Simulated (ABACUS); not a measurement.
Input of an ABACUS 3.10.1 run:

Contents of INPUT:

```
INPUT_PARAMETERS
suffix              AlAs
calculation         nscf
basis_type          pw
pseudo_dir          ./
symmetry            -1
dft_functional      scan
ecutwfc             97.0
pseudo_rcut         10
nspin               1
nbands              18
ks_solver           dav
smearing_method     fd
smearing_sigma      0.00367493
scf_thr             1e-08
scf_nmax            100
mixing_type         broyden
mixing_beta         0.7
mixing_tau          1
init_chg            file
pw_diag_thr         1e-07
out_band            1
kpar                4
```

Contents of STRU:

```
ATOMIC_SPECIES
As 74.9216 As_ONCV_PBE-1.2.upf
Al 26.9815 Al_ONCV_PBE-1.2.upf

LATTICE_CONSTANT
1.8897261246

LATTICE_VECTORS
0.0000000000 2.8304000000 2.8304000000
2.8304000000 0.0000000000 2.8304000000
2.8304000000 2.8304000000 0.0000000000

ATOMIC_POSITIONS
Direct

As
0.0
1
0.7500000000 0.7500000000 0.7500000000 1 1 1

Al
0.0
1
0.0000000000 0.0000000000 0.0000000000 1 1 1
```

Contents of KPT:

```
K_POINTS
12
Line
0.00000000 0.00000000 0.00000000 10 // G
0.50000000 0.00000000 0.50000000 10 // X
0.50000000 0.25000000 0.75000000 10 // W
0.37500000 0.37500000 0.75000000 10 // K
0.00000000 0.00000000 0.00000000 10 // G
0.50000000 0.50000000 0.50000000 10 // L
0.62500000 0.25000000 0.62500000 10 // U
0.50000000 0.25000000 0.75000000 10 // W
0.50000000 0.50000000 0.50000000 10 // L
0.37500000 0.37500000 0.75000000 1 // K
0.62500000 0.25000000 0.62500000 10 // U
0.50000000 0.00000000 0.50000000 1 // X
```

Potentials or basis: SG15 ONCV 1.2 PBE, plane waves.

Command:

```sh
$ OMP_NUM_THREADS=1 mpirun -np 4 abacus > log
```

(1) What does it give for the band gap along the path?

## Answers

(1) 1.67 eV, indirect (least direct gap 2.53 eV).

Caveat: the density is read from an earlier self-consistent run, whose mesh may be coarse.

Cost: the ABACUS run behind this (2 atoms in its input, one SCF iteration) took 25 s (wall time) on 4 MPI ranks of AMD EPYC 9R45 (Zen 5). The host was shared with other jobs.
